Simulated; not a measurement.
The cell is a 4-atom cell of NaHF₂ started from a crystallographic database with hydrogen sites as listed; cell and atoms were relaxed with r2SCAN+rVV10. The symmetry is R-3m (No. 166, trigonal); conventional cell a = 3.395 Å, c = 13.708 Å, 11.41 Å³ an atom. Around Na lie 6 F at 2.27 Å; around H lie 2 F at 1.13 Å; around F lie 1 H at 1.13 Å and 3 Na at 2.27 Å.

```cif
data_structure
_symmetry_space_group_name_H-M 'R-3m:H'
_symmetry_Int_Tables_number 166
_cell_length_a 3.3954
_cell_length_b 3.3954
_cell_length_c 13.7077
_cell_angle_alpha 90.000
_cell_angle_beta 90.000
_cell_angle_gamma 120.000
_cell_volume 136.86
loop_
_atom_site_label
_atom_site_type_symbol
_atom_site_symmetry_multiplicity
_atom_site_Wyckoff_symbol
_atom_site_fract_x
_atom_site_fract_y
_atom_site_fract_z
_atom_site_occupancy
Na1 Na 3 a 0.00000 0.00000 0.00000 1
H1 H 3 b 0.33333 0.66667 0.16667 1
F1 F 6 c 0.33333 0.66667 0.08391 1
```

4 runs of the program on this cell differ in the functional (and in the settings that go with it). Levels are in eV from each run's valence top; v1 is the last filled band, c1 the first empty one.

Run A, mean stress -0.7 GPa (compression positive):
```
point     v2     v1     c1     c2
    Γ  -0.35   0.00  10.48  17.08
    T  -0.10  -0.10  12.13  13.77
   H₂  -0.46  -0.27  16.05  16.42
    L  -0.45  -0.22  14.92  15.54
```

Run B, mean stress +1.4 GPa (compression positive):
```
point     v2     v1     c1     c2
    Γ  -0.29   0.00   9.31  15.76
    T  -0.04  -0.04  11.02  12.43
   H₂  -0.39  -0.25  14.92  15.25
    L  -0.39  -0.22  13.68  14.39
```

Run C, mean stress +0.6 GPa (compression positive):
```
point     v2     v1     c1     c2
    Γ  -0.24  -0.09   7.88  14.42
    T   0.00   0.00   9.53  11.08
   H₂  -0.34  -0.29  13.42  13.78
    L  -0.33  -0.30  12.24  12.88
```

Run D, mean stress -1.3 GPa (compression positive):
```
point     v2     v1     c1     c2
    Γ  -0.25  -0.20   6.77  13.07
    T   0.00   0.00   8.47   9.75
   H₂  -0.37  -0.36  12.29  12.60
    L  -0.40  -0.35  11.04  11.75
```

Q: Match the runs to LDA, r2SCAN, HSE06, r2SCAN0.

A: A is r2SCAN0, B is HSE06, C is r2SCAN, D is LDA. In order of the gap: LDA 6.77, r2SCAN 7.88, HSE06 9.31, r2SCAN0 10.48 eV.

No spin polarisation and no zero-point or thermal motion.

The program warns that its thresholds are loose for a hybrid's stress.

Time and hardware: 7 timed runs behind this (inputs of 4 atoms) took 3.4 s to 3.1 min of wall time each (median 12 s), on 2 threads (processor not recorded). Among them: LDA single point, 3.4 s; r2SCAN single point, 8 s; r2SCAN+rVV10 relaxation, 68 s; HSE06 single point, 2.2 min; r2SCAN0 single point, 3.1 min. Launch command: `dft run input.yaml --threads 2 --pin off --max-ram 2211MiB --backend cpu --events-out ev --progress --plain --runs-dir out`. Each time covers all that its run computed. The program was a development build.
